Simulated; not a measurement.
The system is MgNi3C.

```xyz
5
Lattice="3.8089 0.0000 0.0000 0.0000 3.8089 0.0000 0.0000 0.0000 3.8089" Properties=species:S:1:pos:R:3 pbc="T T T"
Ni    1.9044    1.9044    0.0000
Ni    1.9044    0.0000    1.9044
Ni    0.0000    1.9044    1.9044
Mg    0.0000    0.0000    0.0000
C     1.9044    1.9044    1.9044
```

Base run:

| Quantity | Value |
| --- | --- |
| Program | unnamed code |
| Functional | r2SCAN |
| Potentials or basis | built-in PAW |
| Cutoff | 500 eV |
| Density cutoff | 2000 eV |
| k mesh | 7 × 7 × 7 |
| Occupations | fermi-dirac, width 0.05 eV |
| Spin | collinear spin, ferromagnetic start |
| Starting moments | [1.0, 1.0, 1.0, 0.0, 0.0] μB |

Its results: band gap on the k mesh none (metal or under the smearing width); pressure -3.7 GPa; net moment 0.32 μB per cell.

Q: After a change of settings the same cell gave: band gap on the k mesh none (metal or under the smearing width); pressure -5.3 GPa; net moment 0.00 μB per cell. Which change was it?
A. functional from r2SCAN to LDA; cutoff from 500 eV to 420 eV; density cutoff from 2000 eV to 1680 eV
B. functional from r2SCAN to BLYP; cutoff from 500 eV to 420 eV; density cutoff from 2000 eV to 1680 eV
C. functional from r2SCAN to PBEsol; cutoff from 500 eV to 420 eV; density cutoff from 2000 eV to 1680 eV

A: C.

Caveats: the PAW data sets come from PBE, with cores solved anew for the run's functional, which leaves a small shift of forces and pressure; the magnetic or orbital state may not be the lowest (some runs).

Not every run made on this cell is shown here.

Wall times with 5 atoms in the input: BLYP band structure, 5.5 s; PBEsol single point, 7.4 s; LDA band structure, 9.8 s; PBEsol band structure, 11 s; r2SCAN band structure, 16 s. They ran on 2 threads of various AMD EPYC, Arm Neoverse and Intel Xeon processors. This isn't a like-for-like benchmark. The hosts were shared, so the times are rough. The program was a development build.
